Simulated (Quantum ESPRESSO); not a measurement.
SbAs:

```
Sb As
1.0
     2.03271    1.17359    3.71659
    -2.03271    1.17359    3.71659
     0.00000   -2.34718    3.71659
Sb As
1 1
Direct
  0.77090 0.77090 0.77090
  0.22910 0.22910 0.22910
```

The cell is a database's computed one.

* Program: Quantum ESPRESSO 7.5
* Task: single point
* Functional: PBE
* Potentials or basis: SSSP 1.3 efficiency PBE
* Cutoff: 748 eV
* Density cutoff: 5987 eV
* k mesh: 8 × 8 × 8
* Occupations: fermi-dirac, width 0.05 eV
* Spin: no spin polarisation

On this cell: pressure 1.2 GPa; largest force 0.175 eV/Å; band gap on the k mesh none (metal or under the smearing width).

The same run follows on a disturbed copy (atoms moved at random, drawn with an rms of 0.05 Å):

```
Sb As
1.0
     2.03271    1.17359    3.71659
    -2.03271    1.17359    3.71659
     0.00000   -2.34718    3.71659
Sb As
1 1
Direct
  0.77321 0.74806 0.78539
  0.22505 0.23383 0.22833
```

What changes?

The energy (extrapolated to zero smearing) moves by +6.9 meV/atom; pressure 1.0 GPa; largest force 0.371 eV/Å; band gap on the k mesh none (metal or under the smearing width).

Forces on the atoms (eV/Å):
```
Sb  -0.281  0.222 -0.094
As   0.281 -0.222  0.094
```

Stress tensor (GPa, compression positive):
```
 1.72 -0.58  1.29
-0.58  0.89 -1.05
 1.29 -1.05  0.28
```

Of two timed runs behind this (PBE single point; inputs of 2 atoms), the shorter needed 39 s of wall time and the longer 2.2 min, on one thread of Arm Neoverse V2. Launch command of the longer: `OMP_NUM_THREADS=1 pw.x -in pw.in > pw.out`. The hosts were shared with other jobs, which can slow a run.
